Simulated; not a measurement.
Crystal: Cu3Pt.

```
CELL_PARAMETERS angstrom
3.71000 0.00000 0.00000
0.00000 3.71000 0.00000
0.00000 0.00000 3.71000
ATOMIC_POSITIONS crystal
Pt 0.00000 0.00000 0.00000
Cu 0.50000 0.50000 0.00000
Cu 0.50000 0.00000 0.50000
Cu 0.00000 0.50000 0.50000
```

Base run:

- Program: an electronic-structure code
- Functional: PBEsol
- Potentials or basis: all-electron LAPW, scalar-relativistic
- Cutoff: 271 eV (chosen from the basis error)
- Basis error allowed: 0.002 eV/atom
- k mesh: 7 × 7 × 7
- Occupations: fermi-dirac, width 0.05 eV
- Spin: no spin polarisation

Its results: pressure -6.1 GPa.

Task: The run is repeated on the same cell with these changes: functional from PBEsol to r2SCAN. What comes out?

Result: Pressure -3.6 GPa.

Cost: of two timed runs behind this (inputs of 4 atoms), the shorter took 19 s of wall time and the longer 22 s, on 2 threads of Arm Neoverse V2. The hosts were shared with other jobs. The program was a development build.
